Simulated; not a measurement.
# Cu, Cu31 defect cell: relaxing cell and atoms, single point and relaxing the atoms

The task, for Cu, Cu31 defect cell: 3 runs in a chain (relaxing cell and atoms, single point and relaxing the atoms).

Method: DFT r2SCAN, scalar-relativistic, plane waves, PAW.

**Measured values to compare with.**

From “Multiple origins of extra electron diffractions in fcc metals”, 2023, arxiv:2311.10326, for a bulk crystal of Cu at 300 K: lattice constant a 3.615 Å.

The results are compared with them further down.

## (1) Starting point

It takes space group Fm-3m (No. 225, cubic). The conventional cell has a = 3.610 Å, b = 3.610 Å, c = 3.610 Å, α = 90.00°, β = 90.00°, γ = 90.00°. Around Cu (site symmetry m-3m) lie 12 Cu at 2.55 Å.

Structure file:

```
CELL_PARAMETERS angstrom
0.00000 1.80500 1.80500
1.80500 0.00000 1.80500
1.80500 1.80500 0.00000
ATOMIC_POSITIONS crystal
Cu 0.00000 0.00000 0.00000
```

## (2) Relaxing cell and atoms: Cu, no spin

input.yaml

```yaml
crystal:
  lattice:
    - [0.0, 1.805, 1.805]
    - [1.805, 0.0, 1.805]
    - [1.805, 1.805, 0.0]
  atoms:
    - { symbol: Cu, position: [0.0, 0.0, 0.0] }
scf:
  occupations: { method: gaussian, width: 0.1 }
output:
  forces: true
  stress: true
  eigenvalues: true
  write_density: true
  write_potential: true
  elf: true
  volumetric_format: npy
kpoints:
  mp_grid: { grid: [38, 38, 38] }
hamiltonian:
  xc: r2scan
relax:
  f_tol: 0.003
  max_steps: 60
  cell: { stress_tol: 0.02 }
```

On the command line:

```bash
$ dft run input.yaml --threads 8 --pin off --max-ram 24576MiB --backend cpu --events-out ev --progress --plain --runs-dir out
```

Log:

```text
Warning: RAYON_NUM_THREADS=8 ignored (pool sized by the plan → 8); use --threads N
Engine: dft, aarch64-unknown-linux-gnu
Pseudopotentials: kind: paw
Pseudopotential: Cu, paw, valence charge 19, recommended cutoff 500 eV (meta_gga), Cu.paw
Functional definition: r2SCAN
  parameter k0 = 0.174
  parameter k1 = 0.065
  parameter a1 = 4.9479
  exchange = r2scan_x(k0 = k0, k1 = k1, a1 = a1)
  correlation = r2scan_c
Crystal: 1 atoms, lattice volume = 11.761 Å³
Basis set: ecut = 500 eV, 307 PW (Γ), exchange–correlation on 80×80×80 points (64 copies of the dense FFT grid, shifted against one another)
Bands: 14, of which v1, the nominal top of the filled ones, is band 10 counted from 1 (9 counted from 0)
Symmetry: 48 space group operations
Space group: Fm-3m (ITA 225), of the structure as read, at distance tolerance 2.3e-5 Å
k-points: 1440 of 54872
Non-local potential: Cu, projectors of the file, l = 0: 3, l = 1: 2, l = 2: 3, l = 3: 1
PAW form: soft (Blöchl's): semilocal exchange-correlation on the pseudo side does not see the compensation charge
PAW frozen core: Cu, regenerated for the run's functional (the file was generated under x = pbe(κ = 0.804, μ = 0.2195149727645171), c = pbe(β = 0.06672455060314922))
PAW one-centre angular grid: Cu, 590 points (default); XC on 160 Gauss nodes
Initial density: superposition of atomic densities (neutral atoms: chi_scale 0, normalization atom), corrected by the library's trained network
Initial wavefunctions: pseudopotential atomic-orbital guess
Functional: x = r2scan, c = r2scan; τ floored in thin density (d = 2e-4 eV/Å³)
SCF iter   1: F=—  HF=-6631.252832 eV  |F-HF|=—  |Δ(HF+E_count)|=         —  Δρ=4.01e-2  dr2=1.04e-1  dr2_τ=8.28e-4  ethr=1.77e-3  ⟨swp⟩=5.2  Hψ=100040  notcnv=0
preconditioner: auto → none  [metal: Δε(μ)=0.014 eV  Ē_g=18.013 eV  σ=0.100 eV  W_gap=0.08  n_scr=0 (ndim 8)  ℏωp=35.9 eV  f_vac=0.000  D(μ)=0.31/eV (n_scr^D=0)]
SCF iter   2: F=—  HF=-6631.265546 eV  |F-HF|=—  |Δ(HF+E_count)|=   1.27e-2  Δρ=4.01e-2  dr2=1.02e-1  dr2_τ=1.10e-3  ethr=5.47e-4  ⟨swp⟩=2.4  Hψ=45989  notcnv=0  defer=591
SCF iter   3: F=—  HF=-6631.234151 eV  |F-HF|=—  |Δ(HF+E_count)|=   3.14e-2  Δρ=3.35e-3  dr2=7.62e-4  dr2_τ=5.69e-6  ethr=5.37e-4  ⟨swp⟩=2.2  Hψ=34147  notcnv=0  defer=591
SCF iter   4: F=—  HF=-6631.234093 eV  |F-HF|=—  |Δ(HF+E_count)|=   5.75e-5  Δρ=5.80e-4  dr2=3.01e-5  dr2_τ=8.00e-7  ethr=4.01e-6  ⟨swp⟩=1.9  Hψ=27034  notcnv=0  defer=591
SCF iter   5: F=—  HF=-6631.234097 eV  |F-HF|=—  |Δ(HF+E_count)|=   4.34e-6  Δρ=1.43e-4  dr2=1.51e-6  dr2_τ=2.50e-8  ethr=1.58e-7  ⟨swp⟩=2.2  Hψ=26494  notcnv=0  defer=591
SCF iter   6: F=-6631.234101 eV  HF=-6631.234101 eV  |F-HF|=5.69e-8  |Δ(HF+E_count)|=   3.34e-6  Δρ=2.97e-5  dr2=6.32e-8  dr2_τ=5.75e-10  ethr=5.26e-10  ⟨swp⟩=10.3  Hψ=156664  notcnv=0
SCF 1 converged in 6 iterations: F = -6631.234101 eV  dr2 = 6.32e-8
  Residual-converged pass: ⟨swp⟩=1.0  Hψ=25933  notcnv=0  max |occ|·‖R‖ = 7.1e-9 eV (tolerance 1.0e-8 eV)  dr2=6.32e-8  dr2_τ=5.75e-10  dr2_onsite=2.03e-8  max |Δocc| = 3.3e-10
relax step   1: F+E_penalty+E_count = -6631.23410072 eV  Δ(F+E_penalty+E_count) = +0.000e0 eV  max|allowed force component| = 0.000e0 eV/Å  Δτ_max = 0.0000 Å  P = -4.275 GPa  Ω = 11.761 Å³  (6 SCF iters, dr2 threshold 1.00e-7 eV, accepted)
Crystal: 1 atoms, lattice volume = 11.593 Å³
Basis set: ecut = 500 eV, 283 PW (Γ), exchange–correlation on 80×80×80 points (64 copies of the dense FFT grid, shifted against one another)
Initial density: handed on by an earlier stage of this run
Initial wavefunctions: those handed on with the density
iter 1 solved again at ethr=1.83e-5 eV; its pass at ethr=3.10e-3 eV (dr2=3.48e-3 eV) is discarded
SCF iter   1: F=—  HF=-6631.234557 eV  |F-HF|=—  |Δ(HF+E_count)|=         —  Δρ=6.91e-3  dr2=3.39e-3  dr2_τ=2.32e-3  ethr=1.83e-5  ⟨swp⟩=1.1  Hψ=116356  notcnv=0
preconditioner: auto → none  [metal: Δε(μ)=0.013 eV  Ē_g=17.966 eV  σ=0.100 eV  W_gap=0.07  n_scr=0 (ndim 8)  ℏωp=36.2 eV  f_vac=0.000  D(μ)=0.28/eV (n_scr^D=0)]
SCF iter   2: F=—  HF=-6631.239067 eV  |F-HF|=—  |Δ(HF+E_count)|=   4.51e-3  Δρ=9.37e-3  dr2=5.31e-3  dr2_τ=3.68e-5  ethr=1.78e-5  ⟨swp⟩=2.4  Hψ=34779  notcnv=0
SCF iter   3: F=—  HF=-6631.237713 eV  |F-HF|=—  |Δ(HF+E_count)|=   1.35e-3  Δρ=2.87e-3  dr2=4.51e-4  dr2_τ=5.56e-6  ethr=1.78e-5  ⟨swp⟩=2.1  Hψ=28583  notcnv=0
SCF iter   4: F=—  HF=-6631.237592 eV  |F-HF|=—  |Δ(HF+E_count)|=   1.22e-4  Δρ=1.02e-4  dr2=5.09e-7  dr2_τ=2.51e-8  ethr=2.37e-6  ⟨swp⟩=2.0  Hψ=28002  notcnv=0
SCF iter   5: F=—  HF=-6631.237588 eV  |F-HF|=—  |Δ(HF+E_count)|=   3.09e-6  Δρ=3.02e-4  dr2=5.34e-6  dr2_τ=1.07e-8  ethr=5.26e-10  ⟨swp⟩=9.8  Hψ=172763  notcnv=0
SCF iter   6: F=—  HF=-6631.237588 eV  |F-HF|=—  |Δ(HF+E_count)|=   4.05e-7  Δρ=1.10e-4  dr2=7.62e-7  dr2_τ=2.06e-9  ethr=2.68e-9  ⟨swp⟩=2.0  Hψ=28241  notcnv=0
SCF iter   7: F=-6631.237588 eV  HF=-6631.237588 eV  |F-HF|=3.55e-9  |Δ(HF+E_count)|=   1.33e-7  Δρ=8.40e-6  dr2=4.73e-9  dr2_τ=3.12e-11  ethr=5.26e-10  ⟨swp⟩=5.5  Hψ=109181  notcnv=0
SCF 2 converged in 7 iterations: F = -6631.237588 eV  dr2 = 4.73e-9
relax step   2: F+E_penalty+E_count = -6631.23758792 eV  Δ(F+E_penalty+E_count) = -3.487e-3 eV  max|allowed force component| = 0.000e0 eV/Å  Δτ_max = 0.0000 Å  P = -2.142 GPa  Ω = 11.593 Å³  energy of the carried Pulay correction = +8.853e-5 eV  (7 SCF iters, dr2 threshold 1.00e-7 eV, accepted)
Crystal: 1 atoms, lattice volume = 11.428 Å³
iter 1 solved again at ethr=1.74e-5 eV; its pass at ethr=3.10e-3 eV (dr2=3.31e-3 eV) is discarded
SCF iter   1: F=—  HF=-6631.235744 eV  |F-HF|=—  |Δ(HF+E_count)|=         —  Δρ=6.80e-3  dr2=3.22e-3  dr2_τ=2.29e-3  ethr=1.74e-5  ⟨swp⟩=1.1  Hψ=116565  notcnv=0
preconditioner: auto → none  [metal: Δε(μ)=0.009 eV  Ē_g=18.145 eV  σ=0.100 eV  W_gap=0.05  n_scr=0 (ndim 8)  ℏωp=36.4 eV  f_vac=0.000  D(μ)=0.27/eV (n_scr^D=0)]
SCF iter   2: F=—  HF=-6631.240115 eV  |F-HF|=—  |Δ(HF+E_count)|=   4.37e-3  Δρ=9.12e-3  dr2=4.94e-3  dr2_τ=3.52e-5  ethr=1.70e-5  ⟨swp⟩=2.3  Hψ=34041  notcnv=0
SCF iter   3: F=—  HF=-6631.238841 eV  |F-HF|=—  |Δ(HF+E_count)|=   1.27e-3  Δρ=2.75e-3  dr2=4.03e-4  dr2_τ=4.85e-6  ethr=1.70e-5  ⟨swp⟩=2.1  Hψ=28495  notcnv=0
SCF iter   4: F=—  HF=-6631.238732 eV  |F-HF|=—  |Δ(HF+E_count)|=   1.09e-4  Δρ=1.01e-4  dr2=5.43e-7  dr2_τ=2.43e-8  ethr=2.12e-6  ⟨swp⟩=2.0  Hψ=28053  notcnv=0
SCF iter   5: F=—  HF=-6631.238729 eV  |F-HF|=—  |Δ(HF+E_count)|=   2.66e-6  Δρ=3.22e-4  dr2=5.97e-6  dr2_τ=1.17e-8  ethr=5.26e-10  ⟨swp⟩=9.8  Hψ=173294  notcnv=0
SCF iter   6: F=—  HF=-6631.238729 eV  |F-HF|=—  |Δ(HF+E_count)|=   5.62e-7  Δρ=1.12e-4  dr2=7.64e-7  dr2_τ=2.09e-9  ethr=2.86e-9  ⟨swp⟩=2.0  Hψ=28502  notcnv=0
SCF iter   7: F=-6631.238729 eV  HF=-6631.238729 eV  |F-HF|=2.45e-9  |Δ(HF+E_count)|=   1.34e-7  Δρ=7.19e-6  dr2=3.45e-9  dr2_τ=3.02e-11  ethr=5.26e-10  ⟨swp⟩=5.5  Hψ=109378  notcnv=0
SCF 3 converged in 7 iterations: F = -6631.238729 eV  dr2 = 3.45e-9
relax step   3: F+E_penalty+E_count = -6631.23872853 eV  Δ(F+E_penalty+E_count) = -1.141e-3 eV  max|allowed force component| = 0.000e0 eV/Å  Δτ_max = 0.0000 Å  P = +0.130 GPa  Ω = 11.428 Å³  energy of the carried Pulay correction = +1.762e-4 eV  (7 SCF iters, dr2 threshold 1.00e-7 eV, accepted)
Crystal: 1 atoms, lattice volume = 11.437 Å³
iter 1 solved again at ethr=5.99e-8 eV; its pass at ethr=3.10e-3 eV (dr2=1.14e-5 eV) is discarded
SCF iter   1: F=—  HF=-6631.238718 eV  |F-HF|=—  |Δ(HF+E_count)|=         —  Δρ=3.99e-4  dr2=1.11e-5  dr2_τ=7.40e-6  ethr=5.99e-8  ⟨swp⟩=1.0  Hψ=112140  notcnv=0
preconditioner: auto → none  [metal: Δε(μ)=0.014 eV  Ē_g=18.155 eV  σ=0.100 eV  W_gap=0.08  n_scr=0 (ndim 8)  ℏωp=36.4 eV  f_vac=0.000  D(μ)=0.27/eV (n_scr^D=0)]
SCF iter   2: F=—  HF=-6631.238732 eV  |F-HF|=—  |Δ(HF+E_count)|=   1.42e-5  Δρ=5.38e-4  dr2=1.73e-5  dr2_τ=1.24e-7  ethr=5.85e-8  ⟨swp⟩=2.4  Hψ=30842  notcnv=0
SCF iter   3: F=—  HF=-6631.238727 eV  |F-HF|=—  |Δ(HF+E_count)|=   4.61e-6  Δρ=1.21e-4  dr2=7.49e-7  dr2_τ=7.70e-9  ethr=5.85e-8  ⟨swp⟩=2.3  Hψ=26679  notcnv=0
SCF iter   4: F=-6631.238727 eV  HF=-6631.238727 eV  |F-HF|=2.60e-9  |Δ(HF+E_count)|=   1.99e-7  Δρ=6.89e-6  dr2=4.20e-9  dr2_τ=8.31e-11  ethr=2.21e-10  ⟨swp⟩=5.5  Hψ=110614  notcnv=0
SCF 4 converged in 4 iterations: F = -6631.238727 eV  dr2 = 4.20e-9
relax step   4: F+E_penalty+E_count = -6631.23872719 eV  Δ(F+E_penalty+E_count) = +1.340e-6 eV  max|allowed force component| = 0.000e0 eV/Å  Δτ_max = 0.0000 Å  P = -0.003 GPa  Ω = 11.437 Å³  energy of the carried Pulay correction = +1.712e-4 eV  (4 SCF iters, dr2 threshold 4.20e-8 eV, accepted)
Initial wavefunctions: pseudopotential atomic-orbital guess (no wavefunctions were taken with the density)
iter 1 solved again at ethr=2.81e-10 eV; its pass at ethr=3.10e-3 eV (dr2=5.35e-8 eV) is discarded
SCF iter   1: F=—  HF=-6631.238579 eV  |F-HF|=—  |Δ(HF+E_count)|=         —  Δρ=5.17e-5  dr2=8.52e-8  dr2_τ=1.48e-7  ethr=2.81e-10  ⟨swp⟩=4.3  Hψ=172817  notcnv=0
preconditioner: auto → none  [metal: Δε(μ)=0.014 eV  Ē_g=18.154 eV  σ=0.100 eV  W_gap=0.08  n_scr=0 (ndim 8)  ℏωp=36.4 eV  f_vac=0.000  D(μ)=0.27/eV (n_scr^D=0)]
SCF iter   2: F=—  HF=-6631.238579 eV  |F-HF|=—  |Δ(HF+E_count)|=   2.08e-7  Δρ=7.36e-5  dr2=2.99e-7  dr2_τ=1.13e-8  ethr=2.81e-10  ⟨swp⟩=2.0  Hψ=33907  notcnv=0
SCF iter   3: F=—  HF=-6631.238579 eV  |F-HF|=—  |Δ(HF+E_count)|=   1.39e-7  Δρ=7.20e-5  dr2=3.25e-7  dr2_τ=3.81e-9  ethr=2.81e-10  ⟨swp⟩=2.0  Hψ=33939  notcnv=0
SCF iter   4: F=—  HF=-6631.238579 eV  |F-HF|=—  |Δ(HF+E_count)|=   1.05e-7  Δρ=2.06e-6  dr2=1.32e-10  dr2_τ=2.49e-11  ethr=2.81e-10  ⟨swp⟩=2.0  Hψ=33810  notcnv=0
SCF iter   5: F=—  HF=-6631.238579 eV  |F-HF|=—  |Δ(HF+E_count)|=  3.87e-10  Δρ=3.92e-7  dr2=5.57e-12  dr2_τ=1.57e-12  ethr=1.00e-12  ⟨swp⟩=2.0  Hψ=33566  notcnv=0
SCF iter   6: F=-6631.238579 eV  HF=-6631.238579 eV  |F-HF|=1.82e-12  |Δ(HF+E_count)|=  2.27e-11  Δρ=3.96e-8  dr2=9.96e-14  dr2_τ=4.27e-15  ethr=1.00e-12  ⟨swp⟩=5.0  Hψ=70575  notcnv=0
SCF 5 converged in 6 iterations: F = -6631.238579 eV  dr2 = 9.96e-14
relax step   5: F+E_penalty+E_count = -6631.23857877 eV  Δ(F+E_penalty+E_count) = +1.484e-4 eV  max|allowed force component| = 0.000e0 eV/Å  Δτ_max = 0.0000 Å  P = -0.026 GPa  Ω = 11.437 Å³  stress off target by 2.58e-2 GPa  SCF on the basis re-selected at this cell (its energy is not comparable with the rows above)  (6 SCF iters)
basis re-selected at this cell: Δ(F+E_penalty+E_count) = +1.484e-4 eV, ΔP = -0.023 GPa vs the last step (what re-selecting the basis moved, of the pressure what is left beyond the Pulay correction that the steps carried, after the strain that the cell walked since its last selection, with what the two solves' SCF thresholds leave and, on support functions, any second-order correction that the steps lacked; it is no measure of the basis error at this ecutwfc). This SCF's stress stands 2.58e-2 GPa from its target on what of the cell is left free (relax.cell.stress_tol is 2.00e-2 GPa) and its largest allowed force component is 0.00e0 eV/Å (relax.f_tol is 3.00e-3 eV/Å): not within both, so this SCF does not close the relaxation
Crystal: 1 atoms, lattice volume = 11.435 Å³
iter 1 solved again at ethr=2.19e-9 eV; its pass at ethr=3.10e-3 eV (dr2=4.16e-7 eV) is discarded
SCF iter   1: F=—  HF=-6631.238579 eV  |F-HF|=—  |Δ(HF+E_count)|=         —  Δρ=7.61e-5  dr2=4.05e-7  dr2_τ=2.81e-7  ethr=2.19e-9  ⟨swp⟩=1.1  Hψ=112736  notcnv=0
preconditioner: auto → none  [metal: Δε(μ)=0.013 eV  Ē_g=18.156 eV  σ=0.100 eV  W_gap=0.08  n_scr=0 (ndim 8)  ℏωp=36.4 eV  f_vac=0.000  D(μ)=0.27/eV (n_scr^D=0)]
SCF iter   2: F=—  HF=-6631.238580 eV  |F-HF|=—  |Δ(HF+E_count)|=   5.36e-7  Δρ=1.03e-4  dr2=6.33e-7  dr2_τ=4.47e-9  ethr=2.13e-9  ⟨swp⟩=2.4  Hψ=30886  notcnv=0
SCF iter   3: F=—  HF=-6631.238580 eV  |F-HF|=—  |Δ(HF+E_count)|=   1.75e-7  Δρ=9.46e-6  dr2=3.31e-9  dr2_τ=1.56e-11  ethr=2.13e-9  ⟨swp⟩=2.0  Hψ=27050  notcnv=0
SCF iter   4: F=-6631.238580 eV  HF=-6631.238580 eV  |F-HF|=1.91e-11  |Δ(HF+E_count)|=  3.61e-10  Δρ=1.83e-6  dr2=3.31e-10  dr2_τ=3.73e-12  ethr=8.77e-12  ⟨swp⟩=6.0  Hψ=90706  notcnv=0
SCF 6 converged in 4 iterations: F = -6631.238580 eV  dr2 = 3.31e-10
relax step   6: F+E_penalty+E_count = -6631.23857986 eV  Δ(F+E_penalty+E_count) = -1.091e-6 eV  max|allowed force component| = 0.000e0 eV/Å  Δτ_max = 0.0000 Å  P = -0.000 GPa  Ω = 11.435 Å³  energy of the carried Pulay correction = +9.465e-7 eV  (4 SCF iters, dr2 threshold 1.67e-9 eV, accepted)
iter 1 solved again at ethr=5.39e-11 eV; its pass at ethr=3.10e-3 eV (dr2=1.02e-8 eV) is discarded
SCF iter   1: F=—  HF=-6631.238578 eV  |F-HF|=—  |Δ(HF+E_count)|=         —  Δρ=2.02e-6  dr2=3.72e-10  dr2_τ=1.47e-11  ethr=5.39e-11  ⟨swp⟩=4.1  Hψ=176521  notcnv=0
preconditioner: auto → none  [metal: Δε(μ)=0.014 eV  Ē_g=18.156 eV  σ=0.100 eV  W_gap=0.08  n_scr=0 (ndim 8)  ℏωp=36.4 eV  f_vac=0.000  D(μ)=0.27/eV (n_scr^D=0)]
SCF iter   2: F=—  HF=-6631.238578 eV  |F-HF|=—  |Δ(HF+E_count)|=  1.93e-10  Δρ=2.79e-6  dr2=3.40e-10  dr2_τ=5.19e-12  ethr=1.96e-12  ⟨swp⟩=2.1  Hψ=29430  notcnv=0
SCF iter   3: F=—  HF=-6631.238578 eV  |F-HF|=—  |Δ(HF+E_count)|=  1.27e-11  Δρ=5.62e-7  dr2=1.30e-11  dr2_τ=3.36e-13  ethr=1.79e-12  ⟨swp⟩=2.0  Hψ=27499  notcnv=0
SCF iter   4: F=—  HF=-6631.238578 eV  |F-HF|=—  |Δ(HF+E_count)|=  8.55e-11  Δρ=9.39e-7  dr2=4.83e-11  dr2_τ=2.22e-13  ethr=1.00e-12  ⟨swp⟩=2.4  Hψ=28515  notcnv=0
SCF iter   5: F=-6631.238578 eV  HF=-6631.238578 eV  |F-HF|=3.64e-12  |Δ(HF+E_count)|=  4.55e-12  Δρ=1.35e-8  dr2=1.64e-14  dr2_τ=1.84e-15  ethr=1.00e-12  ⟨swp⟩=4.0  Hψ=81702  notcnv=0
SCF 7 converged in 5 iterations: F = -6631.238578 eV  dr2 = 1.64e-14
relax step   7: F+E_penalty+E_count = -6631.23857816 eV  Δ(F+E_penalty+E_count) = +1.695e-6 eV  max|allowed force component| = 0.000e0 eV/Å  Δτ_max = 0.0000 Å  P = -0.000 GPa  Ω = 11.435 Å³  stress off target by 9.14e-5 GPa  SCF on the basis re-selected at this cell (its energy is not comparable with the rows above)  (5 SCF iters)
basis re-selected at this cell: Δ(F+E_penalty+E_count) = +1.695e-6 eV, ΔP = +0.000 GPa vs the last step (what re-selecting the basis moved, of the pressure what is left beyond the Pulay correction that the steps carried, after the strain that the cell walked since its last selection, with what the two solves' SCF thresholds leave and, on support functions, any second-order correction that the steps lacked; it is no measure of the basis error at this ecutwfc). This SCF's stress stands 9.14e-5 GPa from its target on what of the cell is left free (relax.cell.stress_tol is 2.00e-2 GPa) and its largest allowed force component is 0.00e0 eV/Å (relax.f_tol is 3.00e-3 eV/Å): within both
SCF converged after 5 iterations
Free energy (F): -6631.238578 eV
Harris-Foulkes:  -6631.238578 eV  (|F-HF|=3.64e-12)
Internal energy: -6631.237216 eV  (E = F + TS)
E sigma→0 (E₀):  -6631.237897 eV
Entropy (-TS):   -0.001363 eV (-1.363 meV/atom)
Fermi energy:    17.293235 eV
--- Per-component energies (eV) ---
  E_band       = -374.679258
  E_kinetic    = 300.024126
  E_local      = -4001.180746  (includes V_loc(G=0)·N_el)
  E_nonlocal   = 395.315636
  E_hartree    = 1769.036946
  E_xc         = -83.942324
  E_vxc        = -124.889030  (∫ρ·V_xc dr)
  E_paw        = -1678.068301  (= ΣΔE_a)
  E_vpaw       = -491.016134  (= ΣTr[D̂ρ^β])
  E_aug_tail   = 0.000154  (compensation charges beyond the density's cutoff)
  E_vtau       = 8.992838  (kinetic-family band-sum trace: ∫τ·v_τ [+ j·A + Jᵃ·Aᵃ] dr)
  E_ewald      = -3332.121598
  E_core_change = -0.301108  (= ΣΔE_core)
  E_smearing   = -0.001363  (= −TS)
  E_closure    = 0.000000  (closes the sum)
  Σ components = -6631.238578   (vs F -6631.238578, Δ=0.00e0)
--- Forces (eV/Å), atoms counted from 1 ---
  atom   1  Cu    -0.00000000     0.00000000    -0.00000000
  max |Σ_I F_I| component: 1.15e-31 eV/Å
--- Stress (GPa, compression-positive) ---
       -0.000091       0.000000       0.000000
        0.000000      -0.000091       0.000000
        0.000000       0.000000      -0.000091
  P = ⅓ Tr σ = -0.0001 GPa (-0.001 kbar)
--- Band table (eV; the first three rows and the last of 1440) ---
  k-point 0: bands = ["-99.2601", "-55.0131", "-55.0131", "-55.0131", "7.2751", "14.0488", "14.0488", "14.0488", "14.9127", "14.9127", "40.9158", "44.0140", "44.0140", "44.0140"]
  k-point 1: bands = ["-99.2599", "-55.0140", "-55.0132", "-55.0132", "7.3021", "14.0427", "14.0541", "14.0541", "14.9105", "14.9105", "40.8085", "43.4580", "43.9105", "43.9105"]
  k-point 2: bands = ["-99.2596", "-55.0165", "-55.0136", "-55.0136", "7.3829", "14.0247", "14.0695", "14.0695", "14.9044", "14.9044", "40.3761", "42.5918", "43.6527", "43.6527"]
  k-point 1439: bands = ["-99.2385", "-55.0992", "-55.0933", "-55.0613", "12.7862", "13.3738", "13.5809", "14.8731", "15.7022", "23.4403", "24.2291", "25.9606", "26.9406", "46.2517"]
--- Relaxed structure (5 steps of the walk, 5 accepted, 2 SCFs on fresh bases) ---
  F+E_penalty+E_count = -6631.23857816 eV   max|allowed force component| = 0.000e0 eV/Å   (the final SCF, on the basis selected at the relaxed cell)
  cell:  # Å, volume = 11.4352 Å³
    - [-6.369215041119491e-36, 1.7881520468264593, 1.7881520468264593]
    - [1.7881520468264593, -3.702106242650702e-34, 1.7881520468264593]
    - [1.7881520468264593, 1.7881520468264593, 3.1447999265527467e-34]
  atoms:
    - { symbol: Cu, position: [0.0, 0.0, 0.0] }
```

Run time: 49 s. Hardware: 8 threads of Arm Neoverse N1, shared host; peak memory 0.69 GiB.

Step by step:

| step | E - E(step 1) (eV/cell) | largest force component (eV/Å) | pressure (GPa) | volume (Å³) |
| --- | --- | --- | --- | --- |
| 1 | 0.0000 | 0.0000 | -4.27 | 11.76 |
| 2 | -0.0035 | 0.0000 | -2.14 | 11.59 |
| 3 | -0.0046 | 0.0000 | 0.13 | 11.43 |
| 4 | -0.0046 | 0.0000 | 0.00 | 11.44 |
| 5 | -0.0045 | 0.0000 | -0.03 | 11.44 |
| 6 | -0.0045 | 0.0000 | 0.00 | 11.44 |
| 7 | -0.0045 | 0.0000 | 0.00 | 11.44 |

Step 1 is the start. Steps 5, 7 each repeat the geometry before them on a plane-wave basis chosen anew, so the energy can jump there without any move.

Lengths and angles in the start's conventional setting:

|  | before | after | change |
| --- | --- | --- | --- |
| a (Å) | 3.610 | 3.576 | -0.9 % |
| b (Å) | 3.610 | 3.576 | -0.9 % |
| c (Å) | 3.610 | 3.576 | -0.9 % |
| volume (Å³/atom) | 11.76 | 11.44 | -2.8 % |
| shortest distance (Å) | 2.553 | 2.529 | -0.9 % |
| space group (0.01 Å) | Fm-3m | Fm-3m | same |

Forces and stress were held to the start's 48 operations: a distortion of lower symmetry was not tested.

The maps below are laid out on this run's own conventional cell (a, b, c = 3.576, 3.576, 3.576 Å).

Density in a lattice plane of the grid's cell (edges 3.58 and 3.58 Å, at 0.000 of the third edge), which holds Cu.

Ten even steps from '0' (0.16 e/Å³) to '9' (70.19 e/Å³):
```
753100000000000000000135
321000000000000000000012
100000000000000000000000
000000000000000000000000
000000000000000000000000
000000000000000000000000
000000000000100000000000
000000000012321000000000
000000000135753100000000
000000000147974100000000
000000000135753100000000
000000000012321000000000
000000000000100000000000
000000000000000000000000
000000000000000000000000
000000000000000000000000
100000000000000000000000
321000000000000000000012
753100000000000000000135
974100000000000000000147
```
Columns run along the first of these edges and rows up along the second, over one cell in 24 and 20 even steps from the bottom left corner. Atoms in the plane (fractional): Cu at (0.00, 0.00), Cu at (0.50, 0.50).

ELF in the same plane.

Values, 12 rows by 12 columns:
```
0.69 0.48 0.22 0.17 0.21 0.25 0.25 0.25 0.21 0.17 0.22 0.48
0.27 0.22 0.18 0.18 0.24 0.21 0.19 0.21 0.23 0.18 0.18 0.22
0.17 0.17 0.18 0.21 0.18 0.17 0.17 0.17 0.18 0.21 0.18 0.17
0.19 0.21 0.24 0.18 0.18 0.22 0.27 0.22 0.18 0.18 0.23 0.21
0.25 0.25 0.21 0.17 0.22 0.48 0.69 0.48 0.22 0.17 0.21 0.25
0.27 0.25 0.19 0.17 0.27 0.69 0.93 0.69 0.27 0.17 0.19 0.25
0.25 0.25 0.21 0.17 0.22 0.48 0.69 0.48 0.22 0.17 0.21 0.25
0.19 0.21 0.23 0.18 0.18 0.22 0.27 0.22 0.18 0.18 0.24 0.21
0.17 0.17 0.18 0.21 0.18 0.17 0.17 0.17 0.18 0.21 0.18 0.17
0.27 0.22 0.18 0.18 0.23 0.21 0.19 0.21 0.24 0.18 0.18 0.22
0.69 0.48 0.22 0.17 0.21 0.25 0.25 0.25 0.21 0.17 0.22 0.48
0.93 0.69 0.27 0.17 0.19 0.25 0.27 0.25 0.19 0.17 0.27 0.69
```
Columns run along the first of these edges and rows up along the second, over one cell in 12 and 12 even steps from the bottom left corner. Atoms in the plane (fractional): Cu at (0.00, 0.00), Cu at (0.50, 0.50).

Both are smooth fields of the valence electrons: close to the nuclei they are not physical.

(Part 1 of 2 ends here.)
